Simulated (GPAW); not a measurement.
Runs of GPAW 26.7.0 on Zn. Symmetry: P6_3/mmc, No. 194, hexagonal system. The conventional cell has a = 2.670 Å, b = 2.670 Å, c = 4.966 Å, α = 90.00°, β = 90.00°, γ = 120.00°. Around Zn (site symmetry -6m2) lie 12 Zn at 2.67 to 2.92 Å. 

```csv
task,level,potentials or basis,cell,optimizer,fmax,max steps,band path,band points,gap on the mesh (eV),pressure (GPa),relaxed volume (Å³/atom)
relaxation of cell and atoms,AM05+D4,"PAW data sets generated in the run's folder for this functional, pw",relaxed,BFGS,0.02 eV/Å,100,-,-,none,0.0,(a)
relaxation of cell and atoms,revPBE,"the program's PAW data sets (release 1.2.1) made for this functional, pw",relaxed,FIRE,0.02 eV/Å,60,-,-,none,-0.2,15.31
relaxation of cell and atoms,PBEsol,"PAW data sets generated in the run's folder for this functional, pw",relaxed,BFGS,0.01 eV/Å,60,-,-,none,0.0,(b)
band structure,PBEsol,"PAW data sets generated in the run's folder for this functional, pw",as given,-,-,-,"GMKGALHA,LM,KH",100,-,-5.7,-
relaxation of cell and atoms,PBEsol+D3,"PAW data sets generated in the run's folder for this functional, pw",relaxed,BFGS,0.05 eV/Å,40,-,-,none,0.0,13.37
```

Alike in all rows: no spin polarisation; k mesh 8 × 8 × 4; cutoff (eV) 600; smearing fermi-dirac 0.05 eV.

Question: Estimate the missing entries.

Answer: (a) 13.58; (b) 13.92.

Caveats: the real-space grid changes only in steps as the cell moves (some runs); pairwise dispersion overbinds metals, which lowers pressure and volume (some runs); the volume moved by -11 % from the deposited cell, more than functionals usually miss (some runs); the volume moved by -13 % from the deposited cell, more than functionals usually miss (some runs).

A gap of «none» marks a metal or a gap under the smearing width.

Wall-clock times with 2 atoms in the input: PBEsol band structure, 36 s; PBEsol+D3 cell relaxation, 91 s; PBEsol cell relaxation, 1.7 min; AM05+D4 cell relaxation, 2.5 min; revPBE cell relaxation, 3.5 min. They ran on one thread of Arm Neoverse V2. Each time covers all that its run computed. The hosts were shared, so the times are rough.
